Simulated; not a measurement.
# Ta6O: reference runs

Aim: a first look at Ta6O with PBE, on the cell as given.

All numbers are computed with an electronic-structure code; they aren't measurements. Logs are shortened: lines on timing, memory, paths and dates and some standing lists are left out, and cuts for length are marked.

## 1. The cell of the first run

The cell holds a slab with vacuum, 14 atoms: a = 5.720 Å, b = 5.720 Å, c = 22.671 Å, α = 90.00°, β = 90.00°, γ = 109.47°.

## 2. Single point, PBE

input.yaml reads:

```yaml
crystal:
  lattice:
    - [5.720201715, 0.0, 0.0]
    - [-1.906733905, 5.3930578966, 0.0]
    - [0.0, 0.0, 22.6705251426]
  atoms:
    - { symbol: Ta, position: [0.25, 0.25, 0.3528811066] }
    - { symbol: Ta, position: [0.25, 0.75, 0.3528811066] }
    - { symbol: Ta, position: [0.75, 0.25, 0.3528811066] }
    - { symbol: Ta, position: [0.75, 0.75, 0.3528811066] }
    - { symbol: Ta, position: [0.5, 0.5, 0.4558898617] }
    - { symbol: Ta, position: [0.5, 0.0, 0.4558898617] }
    - { symbol: Ta, position: [0.0, 0.5, 0.4558898617] }
    - { symbol: Ta, position: [0.0, 0.0, 0.4558898617] }
    - { symbol: Ta, position: [0.75, 0.75, 0.5588986167] }
    - { symbol: Ta, position: [0.75, 0.25, 0.5588986167] }
    - { symbol: Ta, position: [0.25, 0.75, 0.5588986167] }
    - { symbol: Ta, position: [0.25, 0.25, 0.5588986167] }
    - { symbol: O, position: [1.096128072, 0.3361024741, 0.69387564] }
    - { symbol: O, position: [1.0, 0.5, 0.69387564] }
hamiltonian:
  xc: pbe
  pseudopotentials: { kind: paw }
kpoints:
  mp_grid: { grid: [5, 5, 1] }
scf:
  occupations: { method: fermi_dirac, width: 0.05 }
output:
  forces: true
  eigenvalues: true
efield:
  axis: 3
  dipole_correction: true
  ramp_width: 0.04
```

Potentials or basis: built-in PAW.

Command:

```sh
$ dft run input.yaml --threads 4 --pin off --max-ram 11264MiB --backend cpu --events-out ev --progress --plain --runs-dir out
```

Output:

```text
Warning: RAYON_NUM_THREADS=4 ignored (pool sized by the plan → 4); use --threads N
Engine: dft, aarch64-unknown-linux-gnu
Pseudopotentials: kind: paw
Pseudopotential: Ta, paw, valence charge 13, recommended cutoff 420 eV (normal), Ta.paw
Pseudopotential: O, paw, valence charge 6, recommended cutoff 420 eV (normal), O.paw
Functional definition: PBE
  parameter kappa = 0.804
  parameter beta = 0.06672455060314922
  exchange = pbe_x(kappa = kappa, mu = beta*pi^2/3)
  correlation = pbe_c(beta = beta)
Crystal: 14 atoms, lattice volume = 699.372 Å³
Basis set: ecut = 420 eV, 13659 PW (Γ), exchange–correlation on 80×80×320 points (8 copies of the dense FFT grid, shifted against one another)
Bands: 101, of which v1, the nominal top of the filled ones, is band 84 counted from 1 (83 counted from 0)
Symmetry: 1 space group operations
Space group: P1 (ITA 1), of the structure as read, at distance tolerance 8.9e-5 Å
k-points: 13 of 25 (time reversal used)
Non-local potential: Ta, projectors of the file, l = 0: 3, l = 1: 2, l = 2: 2, l = 3: 1
Non-local potential: O, projectors of the file, l = 0: 2, l = 1: 2, l = 2: 1
PAW form: soft (Blöchl's): semilocal exchange-correlation on the pseudo side does not see the compensation charge
PAW one-centre angular grid: Ta, 590 points (default); XC on 64 Gauss nodes
PAW one-centre angular grid: O, 110 points (default); XC on 64 Gauss nodes
Initial density: superposition of atomic densities (neutral atoms: chi_scale 0, normalization atom), corrected by the library's trained network
Initial wavefunctions: pseudopotential atomic-orbital guess
Functional: x = pbe(κ = 0.804, μ = 0.2195149727645171), c = pbe(β = 0.06672455060314922)
SCF iter   1: F=—  HF=-120307.546789 eV  |F-HF|=—  |Δ(HF+E_count)|=         —  Δρ=2.49e-2  dr2=1.23e1  ethr=1.77e-3  p=-0.138 e·Å  D=-3.56e-2 V/Å  ΔV_dip=0.81 eV  dr2_dipole=2.50e0  V_vac-E_F(+/−)=5.70/4.89 eV  ⟨swp⟩=9.4  Hψ=5686  notcnv=0  defer=3
efield: sawtooth ramp at fractional position 0.0034 (placed from the atoms, in the widest stretch of the axis that holds none; the zero of the levels goes with the place), width 0.0400; the density the first Hamiltonian is built on has a dipole p = -0.138 e·Å; the dipole correction subtracts the counter field D = -3.56e-2 V/Å, which shifts the + side's vacuum level by +0.81 eV against the − side's; the planar-averaged density in the ramp window peaks in size at 5.1e-5 e/Å³
preconditioner: auto → LDOS  [metal: Δε(μ)=0.002 eV  Ē_g=4.162 eV  σ=0.050 eV  W_gap=0.01  n_scr=106 (ndim 8)  ℏωp=11.7 eV  f_vac=0.562  D(μ)=20.02/eV (n_scr^D=132)  β→1.0]
SCF iter   2: F=—  HF=-120307.478445 eV  |F-HF|=—  |Δ(HF+E_count)|=   6.83e-2  Δρ=3.19e-2  dr2=2.37e1  ethr=1.77e-3  p=-0.216 e·Å  D=-5.58e-2 V/Å  ΔV_dip=1.27 eV  dr2_dipole=8.37e0  V_vac-E_F(+/−)=5.97/4.70 eV  ⟨swp⟩=2.0  Hψ=1762  notcnv=0  defer=24
SCF iter   3: F=—  HF=-120307.279428 eV  |F-HF|=—  |Δ(HF+E_count)|=   1.99e-1  Δρ=1.05e-2  dr2=1.94e0  ethr=1.77e-3  p=-0.182 e·Å  D=-4.72e-2 V/Å  ΔV_dip=1.07 eV  dr2_dipole=7.25e-1  V_vac-E_F(+/−)=5.86/4.79 eV  ⟨swp⟩=2.0  Hψ=1553  notcnv=0  defer=15
SCF iter   4: F=—  HF=-120307.314255 eV  |F-HF|=—  |Δ(HF+E_count)|=   3.48e-2  Δρ=9.00e-3  dr2=2.75e-1  ethr=1.16e-3  p=-0.169 e·Å  D=-4.37e-2 V/Å  ΔV_dip=0.99 eV  dr2_dipole=9.08e-3  V_vac-E_F(+/−)=5.83/4.84 eV  ⟨swp⟩=1.4  Hψ=1322  notcnv=0  defer=20
SCF iter   5: F=—  HF=-120307.300267 eV  |F-HF|=—  |Δ(HF+E_count)|=   1.40e-2  Δρ=4.58e-3  dr2=2.05e-1  ethr=1.64e-4  p=-0.168 e·Å  D=-4.35e-2 V/Å  ΔV_dip=0.99 eV  dr2_dipole=4.58e-2  V_vac-E_F(+/−)=5.83/4.85 eV  ⟨swp⟩=2.2  Hψ=1784  notcnv=0  defer=37
[... 15 lines left out ...]
Internal energy: -120307.109303 eV  (E = F + TS)
E sigma→0 (E₀):  -120307.204119 eV
Entropy (-TS):   -0.189631 eV (-13.545 meV/atom)
Fermi energy:    2.557315 eV
Dipole field:    D = -0.043541 V/Å  (p = -0.168285 e·Å, saw-weighted, corrected)
Work function:   Φ+ = 5.8322 eV   Φ− = 4.8451 eV
Levels:          The Fermi level and band energies are counted from a zero that moves with the ramp; work functions are not
--- Per-component energies (eV) ---
  E_band       = -3867.340813
  E_kinetic    = 4706.309834
  E_local      = -140296.216797  (includes V_loc(G=0)·N_el)
  E_nonlocal   = 275.110533
  E_hartree    = 67742.846291
  E_xc         = -2749.139339
  E_vxc        = -2610.058781  (∫ρ·V_xc dr)
  E_paw        = -101070.496844  (= ΣΔE_a)
  E_vpaw       = -1419.808739  (= ΣTr[D̂ρ^β])
  E_aug_tail   = 0.006465  (compensation charges beyond the density's cutoff)
  E_efield     = 0.003664  (sawtooth field / dipole correction)
  E_vefield    = -8.365489  (∫n·V_field dr)
  E_ewald      = 51084.466890
  E_smearing   = -0.189631  (= −TS)
  E_closure    = 0.000000  (closes the sum)
  Σ components = -120307.298934   (vs F -120307.298934, Δ=0.00e0)
--- Forces (eV/Å), atoms counted from 1 ---
  atom   1  Ta     0.00933045     0.00318978     0.31902130
  atom   2  Ta     0.00029131     0.02278659     0.33373960
  atom   3  Ta    -0.02423709    -0.00357120     0.32809960
  atom   4  Ta    -0.00247001    -0.00938891     0.34021290
  atom   5  Ta     0.00497557    -0.00203142    -0.03543284
  atom   6  Ta    -0.00687650     0.00944772    -0.02802539
  atom   7  Ta     0.01526843    -0.01103730     0.08603845
  atom   8  Ta     0.00164110    -0.00392931     0.01753602
  atom   9  Ta    -0.00902093    -0.03737174    -0.28379289
  atom  10  Ta    -0.02361843     0.04457898    -0.11049620
  atom  11  Ta    -0.01426885     0.00791936    -0.16202127
  atom  12  Ta     0.10235683    -0.06161165     0.05436638
  atom  13  O      0.93999332    -0.92227025    -0.53465720
  atom  14  O     -0.99321244     0.96317569    -0.32447208
  max |Σ_I F_I| component: 1.53e-4 eV/Å
--- Band table (eV; the first three rows and the last of 13) ---
  k-point 0: bands = ["-64.9882", "-64.9366", "-64.9324", "-64.9226", "-64.8830", "-64.8778", "-64.8757", "-64.8358", "-64.6454", "-64.5933", "-64.5916", "-64.5464", "-31.9381", "-31.9255", "-31.9244", "-31.8739", "-31.8644", "-31.8296", "-31.8288", "-31.8227", "-31.8189", "-31.6159", "-31.6124", "-31.5924", "-31.5565", "-31.5138", "-31.5054", "-31.4781", "-31.4347", "-31.3073", "-31.3051", "-31.1573", "-31.1562", "-31.1368", "-31.1348", "-31.0720", "-31.0094", "-31.0075", "-30.9787", "-30.9139", "-30.9071", "-30.8957", "-30.8935", "-30.8657", "-30.7423", "-30.7372", "-30.7360", "-30.6849", "-23.2237", "-11.3581", "-4.7906", "-4.5333", "-3.9938", "-3.9441", "-3.0484", "-2.0093", "-1.4296", "-1.4270", "-1.2861", "-1.2849", "-1.2837", "-0.9330", "-0.7759", "-0.4696", "-0.4664", "-0.4389", "0.9162", "1.0261", "1.0292", "1.0336", "1.0391", "1.0860", "1.1054", "1.1229", "1.6595", "1.8059", "2.1630", "2.2729", "2.3150", "2.4773", "2.5155", "2.5781", "2.7044", "2.9341", "3.1830", "3.1953", "3.6873", "3.7726", "3.8043", "3.8823", "4.1851", "4.2139", "4.3971", "5.1678", "5.1838", "5.1956", "5.2626", "5.7901", "5.8781", "5.9284", "6.0323"]
  k-point 1: bands = ["-64.9829", "-64.9339", "-64.9309", "-64.9231", "-64.8864", "-64.8826", "-64.8728", "-64.8397", "-64.6404", "-64.5978", "-64.5879", "-64.5508", "-31.9052", "-31.8881", "-31.8604", "-31.8492", "-31.8246", "-31.8164", "-31.7942", "-31.7830", "-31.7461", "-31.6152", "-31.6065", "-31.5974", "-31.5445", "-31.5332", "-31.5154", "-31.4709", "-31.4460", "-31.3193", "-31.2843", "-31.1859", "-31.1815", "-31.1469", "-31.1295", "-31.1187", "-31.0710", "-31.0052", "-30.9513", "-30.9463", "-30.9260", "-30.9198", "-30.9070", "-30.8953", "-30.8010", "-30.7948", "-30.7364", "-30.7118", "-23.2236", "-11.3600", "-4.6296", "-4.3739", "-3.9795", "-3.9433", "-2.7480", "-1.6783", "-1.6645", "-1.2521", "-1.1680", "-1.0655", "-1.0128", "-0.6871", "-0.6310", "-0.4037", "-0.1507", "-0.0790", "0.9427", "1.0208", "1.1309", "1.1434", "1.1732", "1.1780", "1.2774", "1.3043", "1.4915", "1.8373", "1.9980", "2.0756", "2.1107", "2.3393", "2.4565", "2.5076", "2.6497", "2.7722", "2.8974", "3.0466", "3.2998", "3.3715", "3.3920", "3.4669", "3.5598", "4.0152", "4.4288", "4.4970", "4.5629", "5.2706", "5.3838", "5.5500", "5.5915", "5.7309", "5.8848"]
  k-point 2: bands = ["-64.9701", "-64.9449", "-64.9175", "-64.9161", "-64.8975", "-64.8938", "-64.8627", "-64.8499", "-64.6273", "-64.6109", "-64.5765", "-64.5622", "-31.8503", "-31.8152", "-31.7902", "-31.7818", "-31.7772", "-31.7479", "-31.7327", "-31.6861", "-31.6611", "-31.6262", "-31.5792", "-31.5627", "-31.5410", "-31.5347", "-31.4416", "-31.4349", "-31.3869", "-31.3709", "-31.3610", "-31.3174", "-31.2978", "-31.2202", "-31.1898", "-31.0723", "-31.0619", "-31.0252", "-30.9999", "-30.9914", "-30.9515", "-30.9472", "-30.9414", "-30.9377", "-30.9153", "-30.9003", "-30.7334", "-30.7262", "-23.2235", "-11.3631", "-4.5685", "-4.0078", "-3.9515", "-3.5262", "-2.4681", "-2.0043", "-1.3722", "-0.8697", "-0.6019", "-0.5563", "-0.4487", "-0.3270", "-0.3250", "-0.0580", "0.5240", "0.6543", "0.8774", "0.9242", "1.0409", "1.0716", "1.1939", "1.2278", "1.4381", "1.6226", "1.7729", "1.8025", "1.8607", "1.8835", "1.9911", "2.0052", "2.1497", "2.2510", "2.2851", "2.4052", "2.4430", "2.5130", "2.6132", "2.7004", "2.9201", "3.1833", "3.3063", "3.8202", "4.0019", "4.0752", "4.3974", "4.4489", "4.8432", "4.9035", "5.0461", "5.5331", "5.6848"]
  k-point 12: bands = ["-64.9657", "-64.9436", "-64.9153", "-64.9136", "-64.9018", "-64.8904", "-64.8650", "-64.8572", "-64.6238", "-64.6046", "-64.5811", "-64.5674", "-31.8180", "-31.8038", "-31.7495", "-31.7378", "-31.7325", "-31.7283", "-31.7109", "-31.7069", "-31.6259", "-31.5927", "-31.5777", "-31.5738", "-31.5385", "-31.4950", "-31.4298", "-31.3891", "-31.3593", "-31.3562", "-31.3430", "-31.3067", "-31.2709", "-31.2420", "-31.1873", "-31.1608", "-31.0889", "-31.0839", "-31.0427", "-31.0330", "-30.9633", "-30.9599", "-30.9503", "-30.9467", "-30.9279", "-30.9251", "-30.8169", "-30.7771", "-23.2235", "-11.3619", "-4.5736", "-4.0097", "-3.9578", "-3.5808", "-2.0149", "-1.8924", "-1.2811", "-0.9519", "-0.9311", "-0.5698", "-0.4282", "-0.3375", "-0.2126", "-0.0188", "0.3115", "0.6648", "0.9242", "0.9410", "1.1351", "1.2158", "1.2814", "1.5847", "1.6085", "1.7227", "1.8118", "2.0176", "2.0303", "2.2237", "2.2929", "2.3089", "2.3920", "2.4288", "2.4734", "2.4967", "2.6178", "2.6819", "2.7604", "2.8285", "2.9276", "3.0914", "3.5949", "3.7513", "3.8661", "3.9257", "4.2491", "4.4128", "4.5549", "4.6503", "4.7019", "4.8418", "4.8840"]
```

It took 32 s on 4 threads of Arm Neoverse V1, shared host; peak memory 1.8 GiB.

What came out:

```yaml
Free_energy: -120307.2989 eV
Largest_force: 1.421 eV/Å
Band_gap_on_the_k_mesh: none (metal or under the smearing width)
Work_function_of_the_upper_face: 5.83 eV
Work_function_of_the_lower_face: 4.85 eV
Dipole_across_the_slab: -0.168 e·Å
```

Forces in eV/Å, atoms in the order of the input:
```
Ta   0.009  0.003  0.319
Ta   0.000  0.023  0.334
Ta  -0.024 -0.004  0.328
Ta  -0.002 -0.009  0.340
Ta   0.005 -0.002 -0.035
Ta  -0.007  0.009 -0.028
Ta   0.015 -0.011  0.086
Ta   0.002 -0.004  0.018
Ta  -0.009 -0.037 -0.284
Ta  -0.024  0.045 -0.110
Ta  -0.014  0.008 -0.162
Ta   0.102 -0.062  0.054
O    0.940 -0.922 -0.535
O   -0.993  0.963 -0.324
```

Spin-orbit coupling is left out, which matters for the levels of Ta.
